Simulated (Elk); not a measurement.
**Doping LuSe through the nuclear charge of Lu**

The nuclei carry fractional charges, and the cell as many electrons: an alchemical model of alloying.

The cell is held:

```
cell (Å)
  0.0000 2.7880 2.7880
  2.7880 0.0000 2.7880
  2.7880 2.7880 0.0000
atom  nuclear charge  fractional position
  1  71.00  0.0000 0.0000 0.0000
  2  34.00  0.5000 0.5000 0.5000
```

The cell is entry 1538176 of the Crystallography Open Database, unrelaxed.

All numbers are LDA results (scalar-relativistic) from Elk 11.2.3 (with local patches), with a Γ-centred 10×10×10 k mesh, Fermi–Dirac smearing of 0.054 eV, R·Kmax = 7.5, lmax = 8, sphere radii Lu 2.69, Se 2.31 bohr, no spin polarisation. Methods: all-electron APW+lo with Dirac cores.

Spin–orbit coupling is left out of the bands (the Dirac cores keep it), which matters for the heavy atoms. Elk's basis wasn't converged run by run.

Atom 1 changes charge, and the electrons follow. A fractional atom takes the basis of the next heavier element. The Se 3p3/2 level counts as depth below the Fermi level (valence top where gapped). N(EF) comes from the interpolated density of states, gaps from the mesh and a band path.

```tsv
charges	gap (eV)	N(EF), interpolated DOS (states/eV/atom)	sphere electrons − Z, atom 1	interstitial electrons	Se 3p3/2 (eV)
70.50 (Yb–Lu)	0.00	0.28	-1.707	3.278	146.39
70.70 (Yb–Lu)	0.00	0.36	-1.754	3.331	?
71.00 (Lu)	0.00	0.49	-1.822	3.412	146.79
host + -0.30 e on a uniform background	0.00	0.38	-1.933	3.266	?
```

**Question.** Fill in "Se 3p3/2 (eV)" for the row "host + -0.30 e on a uniform background".

**Answer.** 146.33.

**Question.** What belongs in the row "70.70 (Yb–Lu)", column "Se 3p3/2 (eV)"?

**Answer.** 146.52.

**Question.** Test the rigid-band picture on the row 70.70 (Yb–Lu).

**Answer.** It removes 0.30 electrons a cell. With a mean N(EF) of 0.85 states/eV a cell, rigid bands would move the Fermi level by -0.35 eV. The Se 3p3/2 level deepens by -0.27 eV. The two needn't agree, since the added charge also shifts the potential at the watched atom.

Run times: 4 timed runs behind this (inputs of 2 atoms) took 32 to 33 s of wall time each, on one thread of Arm Neoverse V1. Launch command: `OMP_NUM_THREADS=1 elk`. The machines were shared with other jobs, which can slow a run.
